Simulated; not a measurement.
## SnO2: the effect of functional

SnO2:

```
Sn O
1.0
     1.63837    0.94592    4.86377
    -1.63837    0.94592    4.86377
     0.00000   -1.89183    4.86377
Sn O
1 2
Direct
  0.50000 0.50000 0.50000
  0.76283 0.76283 0.76283
  0.23717 0.23717 0.23717
```

Measurements of this composition are mostly on another form, of space group No. 136.

The cell isn't the ideal one: volume scaled by 1.04.

Alike in all runs:

```yaml
Program: an electronic-structure code
Task: single point
Potentials_or_basis: all-electron LAPW, scalar-relativistic
Cutoff: 343 eV (chosen from the basis error)
Basis_error_allowed: 0.002 eV/atom
k_mesh: 10 × 10 × 10
Occupations: fermi-dirac, width 0.05 eV
Spin: no spin polarisation
```

Q: One run gave: gap on the mesh 1.64 eV; pressure -9.8 GPa; largest force 0.76 eV/Å. Which functional did it use?
A. PBEsol
B. LDA
C. r2SCAN

A: A.

```csv
functional,gap on the mesh (eV),pressure (GPa),largest force (eV/Å)
LDA,1.54,-13.5,1.03
PBEsol,1.64,-9.8,0.76
r2SCAN,2.18,-12.0,1.01
```

Caveats: spin-orbit coupling is left out, which moves the levels of the heavy elements; forces of over 1 eV/Å show positions far from the minimum, so gaps and moduli don't describe the material at rest (some runs).

A k mesh can miss the band edges.

Runs at the PBE level aren't shown here.

Wall-clock times with 3 atoms in the input: LDA single point, 24 s; PBEsol single point, 26 s; r2SCAN single point, 33 s. They ran on 2 threads of Intel Xeon at 2.7 GHz. Launch command: `dft run input.yaml --threads 2 --pin off --max-ram 6144MiB --backend cpu --events-out ev --progress --plain --runs-dir out`. Each time covers all that its run computed. The hosts were shared with other jobs. The program was a development build.
